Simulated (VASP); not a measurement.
# SnS (P1) in VASP: convergence with ENAUG

Aim: find how far ENAUG must go before the results for SnS settle, at r2SCAN. This setting moves, with any that are tied to it; all else stays.

All numbers are computed with VASP 6.6.1; they aren't measurements. Logs are shortened: lines on timing, memory, paths and dates and some standing lists are left out, and cuts for length are marked.

### Step 1. The cell of the first run

The typed cell holds 2 atoms: a = 4.101 Å, b = 4.101 Å, c = 4.101 Å, α = 60.00°, β = 60.00°, γ = 60.00°.

The cell isn't the ideal one: atoms moved at random, drawn with an rms of 0.02 Å.

### Step 2. With ENAUG 300

Contents of INCAR:

```
PREC = Medium ; ENCUT = 520
EDIFF = 1E-6 ; ISMEAR = 0
SIGMA = 0.02 ; LREAL = False
LASPH = True ; NELM = 100
ALGO = Normal ; ISIF = 2
LWAVE = False ; LCHARG = False
METAGGA = R2SCAN ; LMIXTAU = True
ENAUG = 300
```

Contents of KPOINTS:

```
Automatic mesh
0
Gamma
  6 6 6
```

Contents of POSCAR:

```
SnS
1.0
    0.0000000000      2.9000000000      2.9000000000
    2.9000000000      0.0000000000      2.9000000000
    2.9000000000      2.9000000000      0.0000000000
Sn S
1 1
Direct
    0.5028020000      0.4982140000      0.5026720000
   -0.0044790000      0.0005100000     -0.0026590000
```

Potentials or basis: VASP PAW PBE potentials, release 64 (Sn_d, S).

The run is started by

```sh
$ cat potpaw_PBE.64/Sn_d/POTCAR potpaw_PBE.64/S/POTCAR > POTCAR
$ mpirun -np 1 vasp_std > vasp.out
```

It took 3.5 min on 1 thread of Intel Xeon Platinum 8259CL at 2.50GHz (Skylake/Cascade Lake), shared host; peak memory 0.18 GiB.

Results:

```yaml
Free_energy: -33.5502 eV
Pressure: -0.1 GPa
Largest_force: 0.037 eV/Å
Band_gap_on_the_k_mesh: 0.53 eV, direct
```

### Step 3. With ENAUG 400

INCAR: that of step 2 with these lines changed.

```diff
@@ -7,2 +7,2 @@
 METAGGA = R2SCAN ; LMIXTAU = True
-ENAUG = 300
+ENAUG = 400
```

KPOINTS is that of step 2.

POSCAR is that of step 2.

Potentials or basis: VASP PAW PBE potentials, release 64 (Sn_d, S).

The run is started by

```sh
$ cat potpaw_PBE.64/Sn_d/POTCAR potpaw_PBE.64/S/POTCAR > POTCAR
$ mpirun -np 1 vasp_std > vasp.out
```

Wall time 3.1 min (1 thread of Intel Xeon Platinum 8259CL at 2.50GHz (Skylake/Cascade Lake), shared host); peak memory 0.18 GiB.

What came out:

| Quantity | Value |
| --- | --- |
| Free energy | -33.5499 eV |
| Pressure | -0.2 GPa |
| Largest force | 0.013 eV/Å |
| Band gap on the k mesh | 0.53 eV, direct |

### Step 4. With ENAUG 500

INCAR: that of step 3 with these lines changed.

```diff
@@ -7,2 +7,2 @@
 METAGGA = R2SCAN ; LMIXTAU = True
-ENAUG = 400
+ENAUG = 500
```

KPOINTS is that of step 3.

POSCAR is that of step 3.

The run is started by

```sh
$ cat potpaw_PBE.64/Sn_d/POTCAR potpaw_PBE.64/S/POTCAR > POTCAR
$ mpirun -np 1 vasp_std > vasp.out
```

Run time: 3 min. Hardware: 1 thread of Intel Xeon Platinum 8259CL at 2.50GHz (Skylake/Cascade Lake), shared host; peak memory 0.18 GiB.

Results:

```yaml
Free_energy: -33.5474 eV
Pressure: -0.1 GPa
Largest_force: 0.020 eV/Å
Band_gap_on_the_k_mesh: 0.53 eV, direct
```

### Step 5. With ENAUG 700

INCAR: that of step 4 with these lines changed.

```diff
@@ -7,2 +7,2 @@
 METAGGA = R2SCAN ; LMIXTAU = True
-ENAUG = 500
+ENAUG = 700
```

KPOINTS is that of step 4.

POSCAR is that of step 4.

The run is started by

```sh
$ cat potpaw_PBE.64/Sn_d/POTCAR potpaw_PBE.64/S/POTCAR > POTCAR
$ mpirun -np 1 vasp_std > vasp.out
```

Run time: 3.5 min. Hardware: 1 thread of Intel Xeon Platinum 8259CL at 2.50GHz (Skylake/Cascade Lake), shared host; peak memory 0.19 GiB.

Results:

| Property | Result |
| --- | --- |
| Free energy | -33.5470 eV |
| Pressure | -0.1 GPa |
| Largest force | 0.013 eV/Å |
| Band gap on the k mesh | 0.53 eV, direct |

### Step 6. With ENAUG 900

INCAR: that of step 5 with these lines changed.

```diff
@@ -7,2 +7,2 @@
 METAGGA = R2SCAN ; LMIXTAU = True
-ENAUG = 700
+ENAUG = 900
```

KPOINTS is that of step 5.

POSCAR is that of step 5.

Potentials or basis: VASP PAW PBE potentials, release 64 (Sn_d, S).

The run is started by

```sh
$ cat potpaw_PBE.64/Sn_d/POTCAR potpaw_PBE.64/S/POTCAR > POTCAR
$ mpirun -np 1 vasp_std > vasp.out
```

It took 3.1 min on 1 thread of Intel Xeon Platinum 8259CL at 2.50GHz (Skylake/Cascade Lake), shared host; peak memory 0.19 GiB.

Results:

```yaml
Free_energy: -33.5467 eV
Pressure: -0.1 GPa
Largest_force: 0.015 eV/Å
Band_gap_on_the_k_mesh: 0.53 eV, direct
```

### Step 7. With ENAUG 1200

INCAR: that of step 6 with these lines changed.

```diff
@@ -7,2 +7,2 @@
 METAGGA = R2SCAN ; LMIXTAU = True
-ENAUG = 900
+ENAUG = 1200
```

KPOINTS is that of step 6.

POSCAR is that of step 6.

The run is started by

```sh
$ cat potpaw_PBE.64/Sn_d/POTCAR potpaw_PBE.64/S/POTCAR > POTCAR
$ mpirun -np 1 vasp_std > vasp.out
```

It took 2.5 min on 1 thread of Intel Xeon Platinum 8259CL at 2.50GHz (Skylake/Cascade Lake), shared host; peak memory 0.2 GiB.

What came out:

- Free energy: -33.5468 eV
- Pressure: -0.1 GPa
- Largest force: 0.017 eV/Å
- Band gap on the k mesh: 0.53 eV, direct

### Step 8. With ENAUG 1600

INCAR: that of step 7 with these lines changed.

```diff
@@ -7,2 +7,2 @@
 METAGGA = R2SCAN ; LMIXTAU = True
-ENAUG = 1200
+ENAUG = 1600
```

KPOINTS is that of step 7.

POSCAR is that of step 7.

Potentials or basis: VASP PAW PBE potentials, release 64 (Sn_d, S).

The run is started by

```sh
$ cat potpaw_PBE.64/Sn_d/POTCAR potpaw_PBE.64/S/POTCAR > POTCAR
$ mpirun -np 1 vasp_std > vasp.out
```

OUTCAR:

```text
PREC = Medium
   ENCUT = 520
   EDIFF = 1E-6
   ISMEAR = 0
   LREAL = False
   LASPH = True
   NELM = 100
   ISIF = 2
   METAGGA = R2SCAN

 ion  position               nearest neighbor table
   1  0.503  0.498  0.503-   2 2.86   2 2.89   2 2.89   2 2.91   2 2.91   2 2.94
   2  0.996  0.001  0.997-   1 2.86   1 2.89   1 2.89   1 2.91   1 2.91   1 2.94

  LATTYP: Found a face centered cubic cell.
 ALAT       =     5.8000000000

  Lattice vectors:

 A1 = (   0.0000000000,   2.9000000000,   2.9000000000)
 A2 = (   2.9000000000,   0.0000000000,   2.9000000000)
 A3 = (   2.9000000000,   2.9000000000,   0.0000000000)

Analysis of symmetry for initial positions (statically):
=====================================================================
 Subroutine PRICEL returns:
 Original cell was already a primitive cell.

 Routine SETGRP: Setting up the symmetry group for a
 face centered cubic supercell.

 Subroutine GETGRP returns: Found  1 space group operations
 (whereof  1 operations were pure point group operations)
 out of a pool of 48 trial point group operations.

The static configuration has the point symmetry C_1 .

Analysis of symmetry for dynamics (positions and initial velocities):
=====================================================================
 Subroutine PRICEL returns:
 Original cell was already a primitive cell.

 Routine SETGRP: Setting up the symmetry group for a
 face centered cubic supercell.

 Subroutine GETGRP returns: Found  1 space group operations
 (whereof  1 operations were pure point group operations)
 out of a pool of 48 trial point group operations.

The dynamic configuration has the point symmetry C_1 .

[... 147 lines left out ...]
 E-fermi :   6.8963     XC(G=0): -10.4582

 val. band max:        6.7641804610   @ k =   0.0000   0.5000   0.0000
 cond. band min:       7.2904675733   @ k =   0.0000   0.5000   0.0000
 fundamental gap:      0.5262871123
 Fermi energy:         6.8962533915

 k-point     1 :       0.0000    0.0000    0.0000
  band No.  band energies     occupation
      1     -15.8253      2.00000
      2     -15.8249      2.00000
      3     -15.8249      2.00000
      4     -15.8221      2.00000
      5     -15.8219      2.00000
      6      -8.1976      2.00000
      7       1.7459      2.00000
      8       3.6885      2.00000
      9       3.6927      2.00000
     10       3.6942      2.00000
     11      11.6252      0.00000
     12      11.6313      0.00000
     13      11.6510      0.00000
     14      12.8681      0.00000
[... 377 lines left out ...]
      1     -15.8385      2.00000
      2     -15.8262      2.00000
      3     -15.8228      2.00000
      4     -15.8122      2.00000
      5     -15.8078      2.00000
      6      -7.4477      2.00000
      7      -0.6617      2.00000
      8       3.1287      2.00000
      9       3.1861      2.00000
     10       5.1579      2.00000
     11       8.4315      0.00000
     12      10.2598      0.00000
     13      10.4086      0.00000
     14      12.1739      0.00000

 [... further k-points ...]

------------------------ aborting loop because EDIFF is reached ----------------------------------------

  FORCE on cell =-STRESS in cart. coord.  units (eV):
  Direction    XX          YY          ZZ          XY          YZ          ZX
  --------------------------------------------------------------------------------------
  -------------------------------------------------------------------------------------
  Total       -0.0372912     -0.0300050     -0.0365388      0.0016949      0.0030105      0.0006205
  in kB       -1.2248797     -0.9855546     -1.2001646      0.0556712      0.0988833      0.0203801
  external PRESSURE =      -1.1368663 kB  Pullay stress =       0.0000000 kB

 VOLUME and BASIS-vectors are now :
 -----------------------------------------------------------------------------
  energy-cutoff  :      520.00
  volume of cell :       48.78
      direct lattice vectors                 reciprocal lattice vectors
     0.000000000  2.900000000  2.900000000    -0.172413793  0.172413793  0.172413793
     2.900000000  0.000000000  2.900000000     0.172413793 -0.172413793  0.172413793
     2.900000000  2.900000000  0.000000000     0.172413793  0.172413793 -0.172413793

 POSITION                                       TOTAL-FORCE (eV/Angst)
 -----------------------------------------------------------------------------------
      2.90257      2.91587      2.90295         0.003293      0.014212      0.005378
      2.89377      5.77930      2.88849        -0.003293     -0.014212     -0.005378
 -----------------------------------------------------------------------------------
    total drift:                                0.000107      0.001318      0.000121

  FREE ENERGIE OF THE ION-ELECTRON SYSTEM (eV)
  ---------------------------------------------------
  free  energy   TOTEN  =       -33.5469810575 eV

  energy  without entropy=      -33.5469810575  energy(sigma->0) =      -33.54698106
```

Wall time 2.6 min (1 thread of Intel Xeon Platinum 8259CL at 2.50GHz (Skylake/Cascade Lake), shared host); peak memory 0.21 GiB.

What came out:

* Free energy: -33.5470 eV
* Pressure: -0.1 GPa
* Largest force: 0.016 eV/Å
* Band gap on the k mesh: 0.53 eV, direct

### Step 9. Summary

| ENAUG | energy less the tightest run, at zero smearing (meV/atom) | pressure (GPa) | largest force (eV/Å) | SCF cycles | CPU time (s) | peak memory (GiB) |
| --- | --- | --- | --- | --- | --- | --- |
| 300 | -1.62 | -0.13 | 0.037 | 17 | 130 | 0.18 |
| 400 | -1.48 | -0.18 | 0.013 | 17 | 130 | 0.18 |
| 500 | -0.21 | -0.06 | 0.020 | 17 | 130 | 0.18 |
| 700 | 0.01 | -0.09 | 0.013 | 17 | 160 | 0.19 |
| 900 | 0.14 | -0.11 | 0.015 | 17 | 150 | 0.19 |
| 1200 | 0.09 | -0.12 | 0.017 | 17 | 120 | 0.2 |
| 1600 | 0.00 | -0.11 | 0.016 | 17 | 120 | 0.21 |

Against the tightest run, the energy stays within 1 meV/atom from 500 on; the pressure stays within 0.1 GPa from 300 on; the largest force stays within 0.005 eV/Å from 400 on. The tightest run that finished is the yardstick and may itself not be fully converged.

Caveats: the PAW data sets were made with another functional, which shifts forces and pressure a little; spin-orbit coupling is left out, which moves the levels of the heavy elements.
